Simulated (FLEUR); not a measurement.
The system is NbRu.

```
Ru Nb
1.0
     3.18400    0.00000    0.00000
     0.00000    3.18400    0.00000
     0.00000    0.00000    3.18400
Ru Nb
1 1
Direct
  0.50000 0.50000 0.50000
  0.00000 0.00000 0.00000
```

Base run:

* Program: FLEUR MaX-R8.1 (later development tree)
* Functional: PBE
* Potentials or basis: all-electron
* Basis: FLAPW
* Kmax: 3.8 1/bohr
* k mesh: 8 × 8 × 8
* Occupations: fermi-dirac, width 0.05 eV
* Spin: collinear spin, ferromagnetic start
* Starting moments: [1.001, 0.0] μB

Its results: net moment 0.20 μB per cell.

Problem. The run is repeated on the same cell with these changes: functional from PBE to LDA. What comes out?

Solution. Net moment 0.00 μB per cell.

Of two timed runs behind this (inputs of 2 atoms), the shorter took 75 s of wall time and the longer 1.8 min, on one thread of Arm Neoverse V1. Among them: PBE band structure, 1.8 min. The hosts were shared with other jobs.
